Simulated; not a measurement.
# What DFT gives for RbCuO$_{2}$

```
CELL_PARAMETERS angstrom
2.41608 6.07557 0.00000
2.41608 -6.07557 0.00000
0.00000 0.00000 -5.48925
ATOMIC_POSITIONS crystal
Cu 0.00000 0.00000 0.75000
Cu 0.00000 0.00000 0.25000
O 0.10400 0.89600 0.00000
O 0.89600 0.10400 0.50000
O 0.89600 0.10400 0.00000
O 0.10400 0.89600 0.50000
Rb 0.30800 0.69200 0.75000
Rb 0.69200 0.30800 0.25000
```

Single point with LDA, with U_eff = 1.3 eV on Cu d (all-electron-ortho-atomic projectors), non-collinear spin. Cutoff 420 eV, PAW datasets, 4×4×4 Γ-centred k mesh, methfessel-paxton filling (width 0.0841 eV).

The state carries no moments; the state need not be the lowest.

Q: What does the stress say?

A: The pressure is -6.9 GPa (compression positive), so with the atoms held at these fractions the cell would first shrink; the forces are large, so a full relaxation may end otherwise. The principal stresses -9.8, -8.8, -2.1 GPa differ, so its shape would change too.

Q: Which orbitals make up the band edges?

A: Within 0.7 eV of the edges, the states project mainly on O p (73 %) and Cu d (24 %) below the gap and on O p (60 %) and Cu d (34 %) above it.

Q: What do density and ELF say about some of the short contacts?

A: Cu–O at 1.87 Å: least valence density 0.83 e/Å³ and ELF 0.30 there. Rb–O at 2.83 Å: least valence density 0.12 e/Å³ and ELF 0.05 there, a closed-shell (ionic or weak) contact. These are pseudo-fields; inside the PAW spheres they differ from the all-electron ones.

Q: Is there a gap, and of what kind?

A: The gap is 0.80 eV, indirect (the least direct gap found is 1.22 eV). A semilocal functional usually gives too small a gap.

Q: Give the Bader charges.

A: Bader charges in e: Rb +0.84, Cu +1.07, O -0.95. In the mean Cu gives up most and O takes most.

Origin: a database entry at a rescaled volume.

The run behind this (8 atoms in its input) needed 1.7 min of wall time on 4 threads (processor not recorded). The program was a development build.
